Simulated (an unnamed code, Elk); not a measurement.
**Do two all-electron codes agree on ScCu?**

```
Sc Cu
1.0
     3.24087    0.00000    0.00000
     0.00000    3.24087    0.00000
     0.00000    0.00000    3.24087
Sc Cu
1 1
Direct
  0.50000 0.50000 0.50000
  0.00000 0.00000 0.00000
```

Atom numbers follow the list: Sc1, Cu2.

The cell is the one relaxed in the Materials Project (mp-1169), not relaxed further here; entries there can be hypothetical.

Methods: DFT, PBE, all-electron LAPW, scalar-relativistic (unnamed code); DFT, PBE, all-electron APW+lo, Dirac cores, scalar-relativistic bands (Elk 11.2.3 with local patches).

For LAPW: a Γ-centred 13×13×13 k mesh, Fermi–Dirac smearing of 0.05 eV, basis error target 1 meV/atom, no spin polarisation. Elk uses a Γ-centred 10×10×10 k mesh, Fermi–Dirac smearing of 0.0544 eV, R·Kmax = 8 on the mean sphere radius, lmax = 10.

Levels are in eV from the Fermi level of each run, named by the unnamed code's filling and matched by band index.

(1) Give the gap or its absence and band levels at some symmetry points as each program finds them.

(2) How closely do the listed levels (all under 8 eV) agree, and where least?

Results:

(1) Gap: none: bands cross the Fermi level, a metal.
```csv
quantity,unnamed code,Elk,difference
"third level below zero at R (0.500, 0.500, 0.500)",-1.456,-1.465,-0.009
"lowest empty level at R (0.500, 0.500, 0.500)",3.168,3.157,-0.011
"third level below zero at Γ (0.000, 0.000, 0.000)",-2.960,-2.964,-0.004
"lowest empty level at Γ (0.000, 0.000, 0.000)",0.562,0.555,-0.007
"third empty level at Γ (0.000, 0.000, 0.000)",3.228,3.231,+0.003
"third level below zero at X (0.000, 0.500, 0.000)",-3.074,-3.076,-0.002
"highest filled level at X (0.000, 0.500, 0.000)",-2.052,-2.060,-0.008
"lowest empty level at X (0.000, 0.500, 0.000)",0.318,0.313,-0.005
```

(2) On average within 6 meV; the largest difference is 11 meV, for the lowest empty level at R (0.500, 0.500, 0.500). Mesh, smearing or basis can differ between the runs, so the differences give a measure of numerical error and don't rank the programs.

Wall times with 2 atoms in the input: unnamed code, 16 s, on one thread (processor not recorded). The unnamed code was a development build.
